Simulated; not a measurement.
**Formation energy of NbSb2**

Method: r²SCAN, scalar-relativistic; no spin polarisation; PAW, 500 eV, Γ-centred 8×8×4 mesh, 0.05 eV Gaussian smearing; PAW files: the program's generated set soft_2.

The chain of runs began from a measured cell (COD), expanded in volume.

It takes space group C2/m (No. 12, monoclinic). Conventional cell: a = 10.282 Å, b = 3.679 Å, c = 8.401 Å, α = 90.00°, β = 120.11°, γ = 90.00°. Around Nb (site symmetry m) lie 8 Sb at 2.85 to 3.00 Å and 1 Nb at 3.16 Å. Sb (site symmetry m) is surrounded by 5 Nb at 2.93 to 3.00 Å and 3 Sb at 3.29 to 3.32 Å. Around Sb (site symmetry m) lie 3 Sb at 2.81 to 3.05 Å and 3 Nb at 2.85 to 2.91 Å. (Neighbours are counted to 15 % beyond the shortest distance.)

The elements were computed in their standard states with the same datasets, cutoff and functional. Absolute energies hang on the potentials; compare differences alone.

Energy of the relaxed cell (6 atoms, smearing extrapolated to zero): -35125.674 eV. Elements, in eV/atom: Nb -4563.629, Sb -6499.126.

What is the formation energy?

[-35125.674 − (2 × -4563.629 + 4 × -6499.126)] / 6 = -0.32 eV/atom, or -31 kJ per mole of atoms.

The value is for 0 K, without zero-point energy. A negative value shows stability against the elements alone, not against other compounds or structures.

Spin–orbit coupling, which matters for such heavy elements, is left out.

The r2SCAN single point behind this (6 atoms in its input) needed 46 s of wall time on 4 threads of Intel Xeon 6975P-C (Granite Rapids), with a peak memory of 2 GiB. The command was `dft run input.yaml --threads 4 --pin off --max-ram 7168MiB --backend cpu --events-out ev --progress --plain --runs-dir out`. The host was shared with other jobs. The program was a development build.
